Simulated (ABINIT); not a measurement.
# TiAu (P-6m2) in ABINIT: notebook

Aim: see how the results for TiAu move with the level of theory and the settings. Levels: PBE, PBE+D3, PBE+D3(BJ). Tasks: relaxation of cell and atoms.

All numbers are computed with ABINIT 10.8.3 (patched build); they aren't measurements. Logs are shortened: lines on timing, memory, paths and dates and some standing lists are left out, and cuts for length are marked. The log counts tension as positive stress, the text compression.

## 1. The structure

Symmetry: P-6m2, No. 187, hexagonal system. The conventional cell has a = 2.986 Å, b = 2.986 Å, c = 4.554 Å, α = 90.00°, β = 90.00°, γ = 120.00°. Au (site symmetry -6m2) is surrounded by 6 Ti at 2.86 Å and 6 Au at 2.99 Å. Around Ti (site symmetry -6m2) lie 6 Au at 2.86 Å and 6 Ti at 2.99 Å.

Measurements of this composition are mostly on another form, of space group No. 51.

## 2. Relaxation of cell and atoms, PBE

File run.abi:

```
# Pseudopotentials
pp_dirpath "./"
pseudos "Au.GGA_PBE-JTH.xml, Ti.GGA_PBE-JTH.xml"

# Structure
acell 3*1.0
rprim
     5.6436215806     0.0000000000     0.0000000000
    -2.8218107903     4.8875196581     0.0000000000
     0.0000000000     0.0000000000     8.6058467866
ntypat 2
znucl 79 22
natom 2
typat 1 2
xcart
    -0.0000000001     1.7242426807     2.2770090000
     0.0000000000     0.0000000000     0.0000000000 Angstrom
chkprim 0
chksymtnons 0
tolsym 1.0e-6

# Plane-wave basis
ecut 20.0
pawecutdg 40.0
pawxcdev 0

# k points
kptopt 1
ngkpt 10 10 6
nshiftk 1
shiftk 0.0 0.0 0.0

# Exchange and correlation
ixc 11

# Bands and occupations
nband 16
occopt 3
tsmear 0.00183747

# SCF cycle
nstep 100
tolvrs 1.0e-9

# Output
iomode 3
prtwf 0
prtden 0
prteig 0
prtebands 0
enunit 1

# Relaxation
ionmov 2
ntime 60
tolmxf 0.0002
optcell 2
dilatmx 1.08
ecutsm 0.5
```

Potentials or basis: JTH PAW PBE v2.0.

The run is started by

```sh
$ abinit run.abi > log 2>&1
```

run.abo:

```text
.Version 10.8.3 of ABINIT
 Symmetries : space group P-6 m 2 (#187); Bravais hP (primitive hexag.)
================================================================================
 Values of the parameters that define the memory need of the present run
     intxc =       0    ionmov =       2      iscf =      17    lmnmax =      18
     lnmax =       6     mgfft =      40  mpssoang =       3    mqgrid =    3001
     natom =       2  nloc_mem =       2    nspden =       1   nspinor =       1
    nsppol =       1      nsym =      12    n1xccc =       1    ntypat =       2
    occopt =       3   xclevel =       2
       mpw =        1292          nfft =       29160          nkpt =          56
 PAW method is used; the additional fine FFT grid is defined by:
   mgfftf=        54    nfftf =     69984
================================================================================
================================================================================

--------------------------------------------------------------------------------
------------- Echo of variables that govern the present computation ------------
--------------------------------------------------------------------------------
 -outvars: echo values of preprocessed input variables --------
            acell      1.0000000000E+00  1.0000000000E+00  1.0000000000E+00 Bohr
              amu      1.96966540E+02  4.78800000E+01
          chkprim           0
      chksymtnons           0
          dilatmx      1.08000000E+00
             ecut      2.00000000E+01 Hartree
           ecutsm      5.00000000E-01 Hartree
           enunit           1
           ionmov           2
                       outvar_i_n : Printing only first  50 k-points.
              ixc          11
                       outvar_i_n : Printing only first  50 k-points.
         kptrlatt       10    0    0      0   10    0      0    0    6
          kptrlen      5.16350807E+01
            natom           2
            nband          16
            ngfft          27      27      40
          ngfftdg          36      36      54
             nkpt          56
            nstep         100
             nsym          12
            ntime          60
           ntypat           2
                       prtocc : prtvol=0, do not print more k-points.
           occopt           3
          optcell           2
        pawecutdg      4.00000000E+01 Hartree
         pawxcdev           0
           prtden           0
        prtebands           0
           prteig           0
            prtwf           0
            rprim      5.6436215806E+00  0.0000000000E+00  0.0000000000E+00
                      -2.8218107903E+00  4.8875196581E+00  0.0000000000E+00
                       0.0000000000E+00  0.0000000000E+00  8.6058467866E+00
          spgroup         187
           tolmxf      2.00000000E-04
           tolsym      1.00000000E-06
           tolvrs      1.00000000E-09
           tsmear      1.83747000E-03 Hartree
            typat      1  2
           useylm           1
                       outvars : Printing only first  50 k-points.
           xangst     -1.0000001133E-10  1.7242426807E+00  2.2770090000E+00
                      -9.9999913696E-11  1.2651179934E-09  1.5489825705E-09
            xcart     -1.8897263399E-10  3.2583464411E+00  4.3029233962E+00
                      -1.8897244950E-10  2.3907265244E-09  2.9271528320E-09
             xred      3.3333333354E-01  6.6666666716E-01  5.0000000034E-01
                       2.1109036741E-10  4.8914923963E-10  3.4013536432E-10
            znucl       79.00000   22.00000

================================================================================

 chkinp: Checking input parameters for consistency.

================================================================================
== DATASET  1 ==================================================================

--- !DatasetInfo
iteration_state: {dtset: 1, }
dimensions: {natom: 2, nkpt: 56, mband: 16, nsppol: 1, nspinor: 1, nspden: 1, mpw: 1292, }
cutoff_energies: {ecut:  20.0, pawecutdg:  40.0, }
electrons: {nelect:   2.30000000E+01, charge:   0.00000000E+00, occopt:   3.00000000E+00, tsmear:   1.83747000E-03, }
meta: {optdriver: 0, ionmov: 2, optcell: 2, iscf: 17, paral_kgb: 0, }
...

 Exchange-correlation functional for the present dataset will be:
  GGA: Perdew-Burke-Ernzerhof functional - ixc=11
  J.P.Perdew, K.Burke, M.Ernzerhof, PRL 77, 3865 (1996)

 Real(R)+Recip(G) space primitive vectors, cartesian coordinates (Bohr,Bohr^-1):
[... 235 lines left out ...]
 Real space primitive translations (rprimd) [bohr]
  5.63892634001091E+00  0.00000000000000E+00  0.00000000000000E+00
 -2.81946317000545E+00  4.88345346047300E+00  0.00000000000000E+00
  0.00000000000000E+00  0.00000000000000E+00  8.59487722178703E+00
 Unitary Cell Volume (ucvol) [Bohr^3]=  2.36680867228195E+02
 Angles (23,13,12)= [degrees]
  9.00000000000000E+01  9.00000000000000E+01  1.20000000000232E+02
 Lengths [Bohr]
  5.63892634001091E+00  5.63892633997137E+00  8.59487722178703E+00
 Stress tensor in cartesian coordinates (strten) [Ha/bohr^3]
  1.62763200641722E-05  0.00000000000000E+00  0.00000000000000E+00
  0.00000000000000E+00  1.62763205303791E-05  0.00000000000000E+00
  0.00000000000000E+00  0.00000000000000E+00  2.64936154348999E-05
 Total energy (etotal) [Ha]= -9.28180011203894E+01

 Difference of energy with previous step (new-old):
           Absolute (Ha)=-1.87979E-05
           Relative     =-2.02524E-07

--- Iteration: ( 3/60) Internal Cycle: (1/1)
--------------------------------------------------------------------------------

---SELF-CONSISTENT-FIELD CONVERGENCE--------------------------------------------
[... 80 lines left out ...]
 Real space primitive translations (rprimd) [bohr]
  5.63196187626354E+00  0.00000000000000E+00  0.00000000000000E+00
 -2.81598093813177E+00  4.87742205794410E+00  0.00000000000000E+00
  0.00000000000000E+00  0.00000000000000E+00  8.57759212128623E+00
 Unitary Cell Volume (ucvol) [Bohr^3]=  2.35621781511304E+02
 Angles (23,13,12)= [degrees]
  9.00000000000000E+01  9.00000000000000E+01  1.20000000000232E+02
 Lengths [Bohr]
  5.63196187626354E+00  5.63196187622405E+00  8.57759212128623E+00
 Stress tensor in cartesian coordinates (strten) [Ha/bohr^3]
 -1.67615865021356E-06  0.00000000000000E+00  0.00000000000000E+00
  0.00000000000000E+00 -1.67615818015207E-06  0.00000000000000E+00
  0.00000000000000E+00  0.00000000000000E+00  1.47051324980024E-06
 Total energy (etotal) [Ha]= -9.28180115799243E+01

 Difference of energy with previous step (new-old):
           Absolute (Ha)=-1.04595E-05
           Relative     =-1.12689E-07

 At Broyd/MD step   3, gradients are converged :
  max grad (force/stress) = 1.6762E-04 < tolmxf= 2.0000E-04 ha/bohr (free atoms)

================================================================================

 ----iterations are completed or convergence reached----

 Mean square residual over all n,k,spin=   13.748E-09; max=  11.898E-06
 reduced coordinates (array xred) for    2 atoms
       0.333333333544      0.666666667156      0.500000000340
       0.000000000211      0.000000000489      0.000000000340
 rms dE/dt=  2.1985E-28; max dE/dt=  5.3853E-28; dE/dt below (all hartree)
    1       0.000000000000      0.000000000000      0.000000000000
    2       0.000000000000      0.000000000000      0.000000000000

 cartesian coordinates (angstrom) at end:
    1     -0.00000000009979     1.72068040077493     2.26953313750712
    2     -0.00000000009979     0.00000000126250     0.00000000154390

 cartesian forces (hartree/bohr) at end:
    1     -0.00000000000000    -0.00000000000000    -0.00000000000000
    2      0.00000000000000     0.00000000000000    -0.00000000000000
 frms,max,avg= 3.1873384E-29 4.7810075E-29   0.000E+00  0.000E+00  0.000E+00 h/b

 cartesian forces (eV/Angstrom) at end:
    1     -0.00000000000000    -0.00000000000000    -0.00000000000000
    2      0.00000000000000     0.00000000000000    -0.00000000000000
 frms,max,avg= 1.6389953E-27 2.4584929E-27   0.000E+00  0.000E+00  0.000E+00 e/A
 length scales=  5.631961876264  5.631961876224  8.577592121286 bohr
              =  2.980305875571  2.980305875550  4.539066271926 angstroms
 Fermi (or HOMO) energy (eV) =   7.80447   Average Vxc (eV)= -11.34014
 Eigenvalues (   eV  ) for nkpt=  56  k points:
 kpt#   1, nband= 16, wtk=  0.00167, kpt=  0.0000  0.0000  0.0000 (reduced coord)
 -49.22141  -25.58890  -25.20040  -25.20040   -0.85535    1.67192    3.05717    3.05717
   4.00886    4.00886    6.86122    7.92271    8.61668    8.61668    9.99983    9.99983
 prteigrs : prtvol=0 or 1, do not print more k-points.

--- !EnergyTerms
iteration_state     : {dtset: 1, itime: 3, icycle: 1, }
comment             : Components of total free energy in Hartree
kinetic             :  1.66426091041084E+01
hartree             :  1.53587937452269E+01
xc                  : -6.26100386290182E+00
Ewald energy        : -7.79274250810617E+01
psp_core            :  5.92484913843611E+00
local_psp           : -4.89383973211646E+01
PAW spherical_terms :  2.38357595556828E+00
internal            : -9.28169983217885E+01
'-kT*entropy'       : -9.92673682504717E-04
total_energy        : -9.28179909954710E+01
total_energy_eV     : -2.52570620355375E+03
...

--- !EnergyTermsDC
iteration_state     : {dtset: 1, itime: 3, icycle: 1, }
comment             : '"Double-counting" decomposition of free energy'
band_energy         : -7.08978379351178E+00
Ewald energy        : -7.79274250810617E+01
psp_core            :  5.92484913843611E+00
xc_dc               : -1.44155753876828E+01
PAW spherical_terms :  6.90916217578433E-01
internal            : -9.28170189062418E+01
'-kT*entropy'       : -9.92673682504717E-04
total_energy_dc     : -9.28180115799243E+01
total_energy_dc_eV  : -2.52570676368526E+03
...

--- !EnergyTermsWithPAWCore
iteration_state     : {dtset: 1, itime: 3, icycle: 1, }
comment             : 'Components of total free energy, including PAW core contributions'
Total energy        : -1.98658112353798E+04
Total energy DC     : -1.98658112559643E+04
Total energy (eV)   : -5.40576262615669E+05
Total energy DC (eV): -5.40576263175800E+05
...

 Cartesian components of stress tensor (hartree/bohr^3)
  sigma(1 1)= -1.67615865E-06  sigma(3 2)=  0.00000000E+00
  sigma(2 2)= -1.67615818E-06  sigma(3 1)=  0.00000000E+00
  sigma(3 3)=  1.47051325E-06  sigma(2 1)=  0.00000000E+00

-Cartesian components of stress tensor (GPa)         [Pressure=  1.8455E-02 GPa]
- sigma(1 1)= -4.93142901E-02  sigma(3 2)=  0.00000000E+00
- sigma(2 2)= -4.93142762E-02  sigma(3 1)=  0.00000000E+00
- sigma(3 3)=  4.32639935E-02  sigma(2 1)=  0.00000000E+00

== END DATASET(S) ==============================================================
================================================================================

 -outvars: echo values of variables after computation  --------
            acell      5.6319618763E+00  5.6319618762E+00  8.5775921213E+00 Bohr
           etotal     -9.2818011580E+01
            fcart     -4.7810075464E-29 -2.7603159939E-29 -0.0000000000E+00
                       4.7810075464E-29  2.7603159939E-29 -0.0000000000E+00
            rprim      1.0000000000E+00  0.0000000000E+00  0.0000000000E+00
                      -5.0000000000E-01  8.6602540378E-01  0.0000000000E+00
                       0.0000000000E+00  0.0000000000E+00  1.0000000000E+00
           strten     -1.6761586502E-06 -1.6761581802E-06  1.4705132498E-06
                       0.0000000000E+00  0.0000000000E+00  0.0000000000E+00
           xangst     -9.9793228338E-11  1.7206804008E+00  2.2695331375E+00
                      -9.9793314190E-11  1.2625042636E-09  1.5438969601E-09
             xred      3.3333333354E-01  6.6666666716E-01  5.0000000034E-01
                       2.1109036741E-10  4.8914923963E-10  3.4013536432E-10
 Calculation completed.
```

Run time: 2.8 min. Hardware: 1 thread of Arm Neoverse V1, shared host; peak memory 0.15 GiB.

Results:

| Property | Result |
| --- | --- |
| Free energy | -2525.7068 eV |
| Relaxed volume | 17.46 Å³/atom |
| Relaxed cell | a = 2.980 Å, b = 2.980 Å, c = 4.539 Å, α = 90.00°, β = 90.00°, γ = 120.00° |
| Space group after relaxing (to 0.05 Å) | P-6m2 (No. 187) |
| Energy gained by relaxing | 0.4 meV/atom |
| Ionic steps | 3 |
| Pressure after relaxing | 0.0 GPa |
| Band gap on the k mesh | none (metal or under the smearing width) |
| Valence electrons inside the program's atomic spheres | Au 9.54; Ti 10.11 |

Stress tensor (GPa, compression positive):
```
 0.05  0.00  0.00
 0.00  0.05  0.00
 0.00  0.00 -0.04
```

The path:
```
step  energy change (eV)  largest force (eV/Å)  pressure (GPa)  volume (Å³)
   1              0.0000                0.0000           -0.96        35.18
   2             -0.0005                0.0000           -0.58        35.07
   3             -0.0008                0.0000            0.02        34.92
```

Final structure:
```yaml
crystal:
  lattice:
    - [2.98031, 0.00000, 0.00000]
    - [-1.49015, 2.58102, 0.00000]
    - [0.00000, 0.00000, 4.53907]
  atoms:
    - { symbol: Au, position: [0.33333, 0.66667, 0.50000] }
    - { symbol: Ti, position: [0.00000, 0.00000, 0.00000] }
```

Levels at points of the mesh, in eV from the Fermi level:
| k point | band 7 | band 8 | band 9 | band 10 | band 11 | band 12 | band 13 | band 14 | band 15 | band 16 |
| --- | --- | --- | --- | --- | --- | --- | --- | --- | --- | --- |
| (0.00, 0.00, 0.00) | -4.75 | -4.75 | -3.80 | -3.80 | -0.94 | 0.12 | 0.81 | 0.81 | 2.20 | 2.20 |
| (0.50, 0.00, 0.00) | -5.11 | -4.35 | -2.61 | -2.23 | -0.68 | -0.43 | 0.63 | 2.22 | 3.12 | 4.16 |
| (0.00, 0.00, 0.50) | -4.80 | -4.80 | -4.74 | -3.83 | -3.83 | -0.13 | 1.08 | 1.08 | 2.17 | 2.17 |
| (0.50, 0.00, 0.50) | -4.88 | -4.12 | -2.62 | -1.51 | -1.22 | 0.52 | 0.82 | 1.36 | 2.61 | 3.13 |

The run has no spin-orbit coupling, so splittings on Au are missing.

## 3. Relaxation of cell and atoms, PBE+D3

Changes to run.abi since step 2:

```diff
@@ -34,2 +34,3 @@
 ixc 11
+vdw_xc 6
```

Potentials or basis: JTH PAW PBE v2.0.

The run is started by

```sh
$ abinit run.abi > log 2>&1
```

Wall time 8.1 min (1 thread of Arm Neoverse V1, shared host); peak memory 0.15 GiB.

It converged, with:

| Item | Value |
| --- | --- |
| Free energy | -2527.0938 eV |
| Relaxed volume | 16.33 Å³/atom |
| Relaxed cell | a = 2.857 Å, b = 2.857 Å, c = 4.622 Å, α = 90.00°, β = 90.00°, γ = 120.00° |
| Space group after relaxing (to 0.05 Å) | P-6m2 (No. 187) |
| Energy gained by relaxing | 34.7 meV/atom |
| Ionic steps | 9 |
| Pressure after relaxing | 0.0 GPa |
| Band gap on the k mesh | none (metal or under the smearing width) |
| Valence electrons inside the program's atomic spheres | Au 9.61; Ti 10.19 |

Step by step:
```csv
step,energy change (eV),largest force (eV/Å),pressure (GPa),volume (Å³)
1,0.0000,0.0000,-7.45,35.18
2,-0.0312,0.0000,-5.04,34.38
3,-0.0549,0.0000,0.85,32.81
4,-0.0567,0.0000,0.19,32.94
5,-0.0620,0.0000,-0.92,33.10
6,-0.0676,0.0000,-1.24,33.00
7,-0.0690,0.0000,-0.52,32.77
8,-0.0693,0.0000,-0.17,32.71
9,-0.0693,0.0000,0.01,32.66
```

Final structure:
```cif
data_structure
_symmetry_space_group_name_H-M 'P 1'
_symmetry_Int_Tables_number 1
_cell_length_a 2.8567
_cell_length_b 2.8567
_cell_length_c 4.6220
_cell_angle_alpha 90.000
_cell_angle_beta 90.000
_cell_angle_gamma 120.000
_cell_volume 32.66
loop_
_atom_site_label
_atom_site_type_symbol
_atom_site_fract_x
_atom_site_fract_y
_atom_site_fract_z
_atom_site_occupancy
Au1 Au 0.33333 0.66667 0.50000 1
Ti1 Ti 0.00000 0.00000 0.00000 1
```

Levels at points of the mesh, in eV from the Fermi level:
```tsv
k point	band 8	band 9	band 10	band 11	band 12	band 13	band 14	band 15
(0.00, 0.00, 0.00)	-5.00	-3.69	-3.69	-1.26	-0.38	0.98	0.98	2.63
(0.50, 0.00, 0.00)	-4.33	-2.36	-2.24	-0.85	-0.51	1.24	2.51	3.70
(0.00, 0.00, 0.50)	-5.04	-4.96	-3.72	-3.72	-0.38	1.19	1.19	2.60
(0.50, 0.00, 0.50)	-4.12	-2.36	-1.68	-1.15	0.87	1.04	1.75	2.97
```

Caveat: pairwise dispersion overbinds metals, which lowers pressure and volume.

## 4. Relaxation of cell and atoms, PBE+D3(BJ)

Changes to run.abi since step 3:

```diff
@@ -34,3 +34,3 @@
 ixc 11
-vdw_xc 6
+vdw_xc 7
```

The run is started by

```sh
$ abinit run.abi > log 2>&1
```

It took 7.6 min on 1 thread of Arm Neoverse V1, shared host; peak memory 0.15 GiB.

It converged, with:

| Item | Value |
| --- | --- |
| Free energy | -2526.9807 eV |
| Relaxed volume | 16.58 Å³/atom |
| Relaxed cell | a = 2.896 Å, b = 2.896 Å, c = 4.565 Å, α = 90.00°, β = 90.00°, γ = 120.00° |
| Space group after relaxing (to 0.05 Å) | P-6m2 (No. 187) |
| Energy gained by relaxing | 22.2 meV/atom |
| Ionic steps | 9 |
| Pressure after relaxing | 0.0 GPa |
| Band gap on the k mesh | none (metal or under the smearing width) |
| Valence electrons inside the program's atomic spheres | Au 9.59; Ti 10.18 |

The path:
```tsv
step	energy change (eV)	largest force (eV/Å)	pressure (GPa)	volume (Å³)
1	0.0000	0.0000	-6.79	35.18
2	-0.0252	0.0000	-4.29	34.45
3	-0.0400	0.0000	0.40	33.29
4	-0.0406	0.0000	0.02	33.36
5	-0.0421	0.0000	-0.59	33.44
6	-0.0436	0.0000	-0.77	33.40
7	-0.0442	0.0000	-0.40	33.27
8	-0.0443	0.0000	-0.07	33.18
9	-0.0443	0.0000	-0.01	33.17
```

Final structure:
```xyz
2
Lattice="2.8965 0.0000 0.0000 -1.4482 2.5084 0.0000 0.0000 0.0000 4.5653" Properties=species:S:1:pos:R:3 pbc="T T T"
Au    0.0000    1.6723    2.2826
Ti    0.0000    0.0000    0.0000
```

Levels at points of the mesh, in eV from the Fermi level:
| k point | band 10 | band 11 | band 12 | band 13 | band 14 | band 15 |
| --- | --- | --- | --- | --- | --- | --- |
| (0.00, 0.00, 0.00) | -3.76 | -1.12 | -0.17 | 0.92 | 0.92 | 2.48 |
| (0.50, 0.00, 0.00) | -2.26 | -0.78 | -0.47 | 1.01 | 2.43 | 3.51 |
| (0.00, 0.00, 0.50) | -3.79 | -3.79 | -0.27 | 1.16 | 1.16 | 2.46 |
| (0.50, 0.00, 0.50) | -1.62 | -1.19 | 0.74 | 0.96 | 1.60 | 2.87 |

Caveat: pairwise dispersion overbinds metals, which lowers pressure and volume.

## 5. Overview

| level | gap on the mesh (eV) | pressure (GPa) | relaxed volume (Å³/atom) |
| --- | --- | --- | --- |
| PBE | none | 0.0 | 17.46 |
| PBE+D3 | none | 0.0 | 16.33 |
| PBE+D3(BJ) | none | 0.0 | 16.58 |

Alike in all rows: task relaxation of cell and atoms; potentials or basis JTH PAW PBE v2.0; no spin polarisation; cell relaxed; k mesh 10 × 10 × 6; cutoff (eV) 544; smearing fermi-dirac 0.05 eV.

Caveats: pairwise dispersion overbinds metals, which lowers pressure and volume (some runs).

Absolute energies hang on the potentials; compare differences alone.
